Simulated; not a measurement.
# CoS (P4/nmm): equation of state, part 2 of 2

Earlier steps stand in the parts before.

## 4. Single point, PBE, collinear spin, ferromagnetic start, 16.12 Å³/atom (volume scaled by 0.98)

Input file input.yaml:

```yaml
crystal:
  lattice:
    - [3.5990565626, 0.0, 0.0]
    - [0.0, 3.5990565626, 0.0]
    - [0.0, 0.0, 4.9792413965]
  atoms:
    - { symbol: Co, position: [0.5, 0.5, 0.0], spin: 2.0 }
    - { symbol: Co, position: [0.0, 0.0, 0.0], spin: 2.0 }
    - { symbol: S, position: [0.0, 0.5, 0.2349051] }
    - { symbol: S, position: [0.5, 0.0, 0.7650949] }
hamiltonian:
  xc: pbe
  pseudopotentials: { kind: paw }
magnetization:
  spin_polarized: true
kpoints:
  mp_grid: { grid: [7, 7, 6] }
scf:
  occupations: { method: fermi_dirac, width: 0.05 }
output:
  forces: true
  stress: true
  eigenvalues: true
```

Run with:

```sh
$ dft run input.yaml --threads 2 --pin off --max-ram 5120MiB --backend cpu --events-out ev --progress --plain --runs-dir out
```

Run time: 5.9 s. Hardware: 2 threads of Arm Neoverse V2, shared host; peak memory 0.43 GiB.

The run converged. Its results:

| Property | Result |
| --- | --- |
| Free energy | -12058.0564 eV |
| Pressure | 5.8 GPa |
| Largest force | 0.738 eV/Å |
| Band gap on the k mesh | none (metal or under the smearing width) |
| Net moment | 0.94 μB per cell |
| Absolute moment | 0.98 μB per cell |
| Site moments | Co +0.44; S +0.02 μB |

## 5. Single point, PBE, collinear spin, ferromagnetic start, 16.45 Å³/atom

Edit input.yaml of step 4 so:

```diff
@@ -2,5 +2,5 @@
   lattice:
-    - [3.5990565626, 0.0, 0.0]
-    - [0.0, 3.5990565626, 0.0]
-    - [0.0, 0.0, 4.9792413965]
+    - [3.62337525, 0.0, 0.0]
+    - [0.0, 3.62337525, 0.0]
+    - [0.0, 0.0, 5.01288594]
   atoms:
@@ -23 +23,5 @@
   eigenvalues: true
+  write_density: true
+  write_potential: true
+  elf: true
+  volumetric_format: npy
```

Potentials or basis: built-in PAW.

Run with:

```sh
$ dft run input.yaml --threads 2 --pin off --max-ram 5120MiB --backend cpu --events-out ev --progress --plain --runs-dir out
```

Standard output:

```text
Warning: RAYON_NUM_THREADS=2 ignored (pool sized by the plan → 2); use --threads N
Engine: dft, aarch64-unknown-linux-gnu
Pseudopotentials: kind: paw
Pseudopotential: Co, paw, valence charge 17, recommended cutoff 420 eV (normal), Co.paw
Pseudopotential: S, paw, valence charge 6, recommended cutoff 420 eV (normal), S.paw
Functional definition: PBE
  parameter kappa = 0.804
  parameter beta = 0.06672455060314922
  exchange = pbe_x(kappa = kappa, mu = beta*pi^2/3)
  correlation = pbe_c(beta = beta)
Crystal: 4 atoms, lattice volume = 65.813 Å³
Basis set: ecut = 420 eV, 1273 PW (Γ), exchange–correlation on 50×50×72 points (8 copies of the dense FFT grid, shifted against one another)
Bands: 30, of which v1, the nominal top of the filled ones, is band 23 counted from 1 (22 counted from 0)
Symmetry: 16 space group operations
Space group: P4/nmm (ITA 129), of the structure as read, at distance tolerance 4.0e-5 Å
Magnetic group: BNS 129.411 (UNI 1071), of the structure as read, at distance tolerance 4.0e-5 Å
k-points: 40 of 294
Non-local potential: Co, projectors of the file, l = 0: 3, l = 1: 2, l = 2: 3, l = 3: 1
Non-local potential: S, projectors of the file, l = 0: 2, l = 1: 2, l = 2: 2
PAW form: soft (Blöchl's): semilocal exchange-correlation on the pseudo side does not see the compensation charge
PAW one-centre angular grid: Co, 590 points (default); XC on 64 Gauss nodes
PAW one-centre angular grid: S, 110 points (default); XC on 64 Gauss nodes
Initial density: superposition of atomic densities (chi_scale 0.1, normalization cell)
Starting moments: Σ|m| = 4 μB on 2 of 4 sites
Initial wavefunctions: pseudopotential atomic-orbital guess
Functional: x = pbe(κ = 0.804, μ = 0.2195149727645171), c = pbe(β = 0.06672455060314922)
iter 1 solved again at ethr=3.02e-3 eV; its pass at ethr=3.10e-3 eV (dr2=1.39e0 eV) is discarded
SCF iter   1: F=—  HF=-12055.211581 eV  |F-HF|=—  |Δ(HF+E_count)|=         —  Δρ=1.14e-1 (↑1.14e-1 ↓8.71e-2)  dr2=1.42e0  dr2_m=5.83e0  M=1.272 μB ∫|m|=1.416 μB  β_m=0.30  ethr=3.02e-3  ⟨swp⟩=1.0  Hψ=13708  notcnv=0
Mixer restart at iter 1: flushing history
preconditioner: auto → Kerker (q_TF=auto, 2.570 Å⁻¹)  [metal: Δε(μ)=0.006 eV  Ē_g=8.703 eV  σ=0.050 eV  W_gap=0.03  n_scr=20 (ndim 8)  ℏωp=25.1 eV  f_vac=0.015  D(μ)=3.80/eV (n_scr^D=36)]
spin=Collinear: Kerker preconditioning applied to the charge; magnetization (m = ρ↑ − ρ↓) channel mixes plain (no charge-response kernel on spin).
[... 18 lines left out ...]
Magnetization: 0.9497 μB (23.4749 up, 22.5251 down)
Absolute magnetization: 0.9929 μB (∫|ρ↑−ρ↓|, with the PAW one-centre terms)
Spin contamination: 0.0133 ħ² per cell (⟨S²⟩ above its minimum at these occupations)
Per-site moments (μB) at R_I (Å): [(0.4464082482659015, 0.891309500501913), (0.44640824826590114, 0.891309500501913), (0.01948745328716856, 0.891309500501913), (0.019487453287168475, 0.891309500501913)]
Free energy (F): -12058.092575 eV
Harris-Foulkes:  -12058.092575 eV  (|F-HF|=3.88e-9)
Internal energy: -12058.070033 eV  (E = F + TS)
E sigma→0 (E₀):  -12058.081304 eV
Entropy (-TS):   -0.022542 eV (-5.635 meV/atom)
Fermi energy:    10.019170 eV
--- Per-component energies (eV) ---
  E_band       = -771.070369
  E_kinetic    = 1127.532373
  E_local      = -9814.702084  (includes V_loc(G=0)·N_el)
  E_nonlocal   = 972.514895
  E_hartree    = 4262.838198
  E_xc         = -512.969232
  E_vxc        = -586.422316  (∫ρ·V_xc dr)
  E_paw        = -4235.631281  (= ΣΔE_a)
  E_vpaw       = -995.661641  (= ΣTr[D̂ρ^β])
  E_aug_tail   = 0.000192  (compensation charges beyond the density's cutoff)
  E_ewald      = -3857.653094
  E_smearing   = -0.022542  (= −TS)
  E_closure    = -0.000000  (closes the sum)
  Σ components = -12058.092575   (vs F -12058.092575, Δ=0.00e0)
--- Forces (eV/Å), atoms counted from 1 ---
  atom   1  Co     0.00000000     0.00000000     0.00000000
  atom   2  Co     0.00000000     0.00000000     0.00000000
  atom   3  S      0.00000000     0.00000000     0.40846690
  atom   4  S      0.00000000     0.00000000    -0.40846690
  max |Σ_I F_I| component: 5.55e-17 eV/Å
--- Stress (GPa, compression-positive) ---
        2.865207       0.000000       0.000000
        0.000000       2.865207       0.000000
        0.000000       0.000000       3.479742
  P = ⅓ Tr σ = 3.0701 GPa (30.701 kbar)
--- Band table (eV; the first three rows and the last of 80) ---
  k-point 0 ↑: bands = ["-85.6227", "-85.5957", "-49.1203", "-49.1203", "-48.9981", "-48.9981", "-48.6746", "-48.6458", "-5.5213", "-3.8817", "3.4344", "4.6522", "4.7124", "4.7124", "5.2882", "5.2882", "5.8376", "8.2417", "8.6778", "8.8392", "9.1291", "9.1291", "9.2408", "10.9812", "11.7342", "11.7342", "13.4037", "14.3028", "15.1111", "17.0882"]
  k-point 1 ↑: bands = ["-85.6227", "-85.5957", "-49.1203", "-49.1203", "-48.9981", "-48.9981", "-48.6746", "-48.6458", "-5.4654", "-3.9620", "3.4731", "4.6138", "4.6672", "4.6672", "5.3434", "5.3434", "5.8382", "8.2609", "8.6773", "8.8685", "9.1531", "9.1531", "9.2408", "10.8047", "11.6378", "11.6378", "13.8695", "14.4439", "15.1712", "16.8327"]
  k-point 2 ↑: bands = ["-85.6226", "-85.5958", "-49.1203", "-49.1203", "-48.9981", "-48.9981", "-48.6746", "-48.6458", "-5.3329", "-4.1428", "3.5669", "4.5169", "4.5939", "4.5939", "5.4367", "5.4367", "5.8395", "8.2999", "8.6759", "8.9004", "9.2066", "9.2066", "9.2408", "10.6150", "11.4471", "11.4471", "14.6233", "14.9315", "15.3621", "16.2898"]
  k-point 39 ↓: bands = ["-85.0630", "-85.0616", "-48.5400", "-48.5339", "-48.3930", "-48.3868", "-48.2611", "-48.2597", "-3.9449", "-3.8870", "3.1722", "3.2660", "4.8831", "4.9583", "5.8354", "5.9599", "7.4652", "7.6963", "7.8185", "7.9744", "8.4524", "8.7838", "8.8760", "9.0127", "10.4031", "10.4602", "16.5009", "16.5389", "18.1347", "18.5348"]
```

rho_z.tsv:

```text
# z_ang	rho[e/angstrom^3]	rho_spin[e/angstrom^3]
# format = dft-planar-average/11
# lattice	3.623375250	0.000000000	0.000000000
# lattice	0.000000000	3.623375250	0.000000000
# lattice	0.000000000	0.000000000	5.012885940
# sites	4
# site	27	1.811687625	1.811687625	0.000000000
# site	27	0.000000000	0.000000000	0.000000000
# site	16	0.000000000	1.811687625	1.177552473
# site	16	1.811687625	0.000000000	3.835333467
0.000000	3.528592e0	1.293108e-1
0.139247	3.057113e0	9.955069e-2
0.278494	2.080226e0	4.871477e-2
0.417740	1.262749e0	1.930936e-2
0.556987	8.002221e-1	7.959394e-3
0.696234	5.779675e-1	3.360533e-3
0.835481	4.682536e-1	1.280148e-3
0.974728	4.052065e-1	1.037981e-3
1.113975	3.605413e-1	1.511852e-3
1.253221	3.288618e-1	2.090919e-3
1.392468	3.058283e-1	2.348418e-3
1.531715	2.812785e-1	2.229405e-3
1.670962	2.463878e-1	1.832202e-3
1.810209	2.008373e-1	1.336332e-3
1.949456	1.528723e-1	9.386205e-4
2.088702	1.115064e-1	6.229122e-4
2.227949	8.209809e-2	4.663883e-4
2.367196	6.499073e-2	3.374109e-4
2.506443	5.956853e-2	3.367432e-4
2.645690	6.499073e-2	3.374109e-4
2.784937	8.209809e-2	4.663883e-4
2.924183	1.115064e-1	6.229122e-4
3.063430	1.528723e-1	9.386205e-4
3.202677	2.008373e-1	1.336332e-3
3.341924	2.463878e-1	1.832202e-3
3.481171	2.812785e-1	2.229405e-3
3.620418	3.058283e-1	2.348418e-3
3.759664	3.288618e-1	2.090919e-3
3.898911	3.605413e-1	1.511852e-3
4.038158	4.052065e-1	1.037981e-3
4.177405	4.682536e-1	1.280148e-3
4.316652	5.779675e-1	3.360533e-3
4.455899	8.002221e-1	7.959394e-3
4.595145	1.262749e0	1.930936e-2
4.734392	2.080226e0	4.871477e-2
4.873639	3.057113e0	9.955069e-2
```

It took 8.9 s on 2 threads of Arm Neoverse V2, shared host; peak memory 0.43 GiB.

Results:

- Free energy: -12058.0926 eV
- Pressure: 3.1 GPa
- Largest force: 0.408 eV/Å
- Band gap on the k mesh: none (metal or under the smearing width)
- Net moment: 0.95 μB per cell
- Absolute moment: 0.99 μB per cell
- Site moments: Co +0.45; S +0.02 μB

## 6. Single point, PBE, collinear spin, ferromagnetic start, 16.78 Å³/atom (volume scaled by 1.02)

Edit input.yaml of step 5 so:

```diff
@@ -2,5 +2,5 @@
   lattice:
-    - [3.62337525, 0.0, 0.0]
-    - [0.0, 3.62337525, 0.0]
-    - [0.0, 0.0, 5.01288594]
+    - [3.6473718119, 0.0, 0.0]
+    - [0.0, 3.6473718119, 0.0]
+    - [0.0, 0.0, 5.0460848276]
   atoms:
```

Potentials or basis: built-in PAW.

Run with:

```sh
$ dft run input.yaml --threads 2 --pin off --max-ram 5120MiB --backend cpu --events-out ev --progress --plain --runs-dir out
```

It took 7 s on 2 threads of Arm Neoverse V2, shared host; peak memory 0.43 GiB.

The run converged. Its results:

- Free energy: -12058.1076 eV
- Pressure: 0.6 GPa
- Largest force: 0.104 eV/Å
- Band gap on the k mesh: none (metal or under the smearing width)
- Net moment: 0.96 μB per cell
- Absolute moment: 1.01 μB per cell
- Site moments: Co +0.46; S +0.02 μB

## 7. Single point, PBE, collinear spin, ferromagnetic start, 17.11 Å³/atom (volume scaled by 1.04)

Edit input.yaml of step 6 so:

```diff
@@ -2,5 +2,5 @@
   lattice:
-    - [3.6473718119, 0.0, 0.0]
-    - [0.0, 3.6473718119, 0.0]
-    - [0.0, 0.0, 5.0460848276]
+    - [3.6710567081, 0.0, 0.0]
+    - [0.0, 3.6710567081, 0.0]
+    - [0.0, 0.0, 5.0788525304]
   atoms:
@@ -23,5 +23 @@
   eigenvalues: true
-  write_density: true
-  write_potential: true
-  elf: true
-  volumetric_format: npy
```

Run with:

```sh
$ dft run input.yaml --threads 2 --pin off --max-ram 5120MiB --backend cpu --events-out ev --progress --plain --runs-dir out
```

Run time: 6.3 s. Hardware: 2 threads of Arm Neoverse V2, shared host; peak memory 0.43 GiB.

It converged, with:

```yaml
Free_energy: -12058.1037 eV
Pressure: -1.5 GPa
Largest_force: 0.177 eV/Å
Band_gap_on_the_k_mesh: none (metal or under the smearing width)
Net_moment: 0.98 μB per cell
Absolute_moment: 1.03 μB per cell
Site_moments: Co +0.46; S +0.02 μB
```

## 8. Single point, PBE, collinear spin, ferromagnetic start, 17.44 Å³/atom (volume scaled by 1.06)

Edit input.yaml of step 7 so:

```diff
@@ -2,5 +2,5 @@
   lattice:
-    - [3.6710567081, 0.0, 0.0]
-    - [0.0, 3.6710567081, 0.0]
-    - [0.0, 0.0, 5.0788525304]
+    - [3.6944398653, 0.0, 0.0]
+    - [0.0, 3.6944398653, 0.0]
+    - [0.0, 0.0, 5.1112027818]
   atoms:
@@ -23 +23,5 @@
   eigenvalues: true
+  write_density: true
+  write_potential: true
+  elf: true
+  volumetric_format: npy
```

Run with:

```sh
$ dft run input.yaml --threads 2 --pin off --max-ram 5120MiB --backend cpu --events-out ev --progress --plain --runs-dir out
```

Wall time 7.9 s (2 threads of Arm Neoverse V2, shared host); peak memory 0.43 GiB.

Results (log left out):

```
Free energy            : -12058.0829 eV
Pressure               : -3.5 GPa
Largest force          : 0.437 eV/Å
Band gap on the k mesh : none (metal or under the smearing width)
Net moment             : 1.00 μB per cell
Absolute moment        : 1.05 μB per cell
Site moments           : Co +0.48; S +0.02 μB
```

## 9. Equation of state, PBE, collinear spin, ferromagnetic start

Potentials or basis: built-in PAW.

No new run: the results of the series are fitted here.

What came out:

* Equilibrium volume: 16.87 Å³/atom
* Bulk modulus at fixed shape and positions: 114 GPa
* Pressure derivative of the bulk modulus: 4.7

Energy against volume, from the lowest point:
| volume (Å³/atom) | energy (meV/atom) |
| --- | --- |
| 15.466 | 49.32 |
| 15.795 | 27.76 |
| 16.124 | 12.80 |
| 16.453 | 3.76 |
| 16.782 | 0.00 |
| 17.111 | 0.97 |
| 17.441 | 6.17 |

Caveat: the cell was scaled at fixed shape and fractional positions, which overstates the stiffness of a crystal with free parameters, most of all of layers and chains.
